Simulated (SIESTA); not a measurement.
The system is ReSe2.

```
CELL_PARAMETERS angstrom
6.60650 0.00000 0.00000
-3.25054 5.88107 0.00000
-1.73319 -1.20207 6.38798
ATOMIC_POSITIONS crystal
Re 0.25260 0.69730 0.50570
Re 0.74740 0.30270 0.49430
Re 0.69620 0.69800 0.50630
Re 0.30380 0.30200 0.49370
Se 0.01070 0.87790 0.29110
Se 0.98930 0.12210 0.70890
Se 0.01700 0.63800 0.77800
Se 0.98300 0.36200 0.22200
Se 0.51250 0.64000 0.77720
Se 0.48750 0.36000 0.22280
Se 0.51070 0.87790 0.29110
Se 0.48930 0.12210 0.70890
```

Base run:

```yaml
Program: SIESTA 5.4.2
Functional: vdW-DF-C09
Potentials_or_basis: PseudoDojo 0.4 standard (PBE files)
Basis: DZP (energy shift 0.002 Ry)
Grid_cutoff: 800 Ry
Energy_shift: 0.002 Ry
k_mesh: 5 × 5 × 4
Occupations: fermi-dirac, width 0.05 eV
Spin: no spin polarisation
```

Its results: band gap on the k mesh 0.75 eV, indirect (least direct gap 0.94 eV); pressure 11.8 GPa; largest force 4.979 eV/Å.

Task: The run is repeated on the same cell with these changes: functional from vdW-DF-C09 to PBEGcGxLO. What comes out?

Result: Band gap on the k mesh 0.74 eV, indirect (least direct gap 0.94 eV); pressure 9.9 GPa; largest force 4.739 eV/Å.

Caveats: semicore shells carry a single zeta, which can move pressures by several GPa and volumes by a few percent; the potentials were made for another functional, which shifts forces and pressure; spin-orbit coupling is left out, which moves the levels of the heavy elements; the basis of atomic orbitals isn't converged, which shifts pressures, moduli and gaps.

Wall times with 12 atoms in the input: PBEGcGxLO band structure, 3.2 min on one thread of Intel Xeon 6975P-C (Granite Rapids); vdW-DF-C09 band structure, 6.4 min on one thread of Intel Xeon Platinum 8488C (Sapphire Rapids). Each time covers all that its run computed. The hosts were shared with other jobs.
